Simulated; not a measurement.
Ag:

```
Ag
1.0
     1.47305    0.85046    7.20465
    -1.47305    0.85046    7.20465
     0.00000   -1.70093    7.20465
Ag
3
Direct
  0.22228 0.22228 0.22228
  0.77772 0.77772 0.77772
  0.00000 0.00000 0.00000
```

This isn't the form of Ag at room conditions, which is fcc.

Base run:

| Item | Value |
| --- | --- |
| Program | unnamed code |
| Functional | r2SCAN |
| Potentials or basis | all-electron LAPW, scalar-relativistic |
| Cutoff | 214 eV (chosen from the basis error) |
| Basis error allowed | 0.002 eV/atom |
| k mesh | 10 × 10 × 10 |
| Occupations | fermi-dirac, width 0.05 eV |
| Spin | no spin polarisation |

Its results: pressure -3.6 GPa.

Problem. The run is repeated on the same cell with these changes: functional from r2SCAN to PBEsol. What comes out?

Solution. Pressure -7.2 GPa.

Time and hardware: of two timed runs behind this (inputs of 3 atoms), the shorter needed 27 s of wall time and the longer 33 s, on 2 threads of Arm Neoverse V1. The hosts were shared, so the times are rough. The program was a development build.
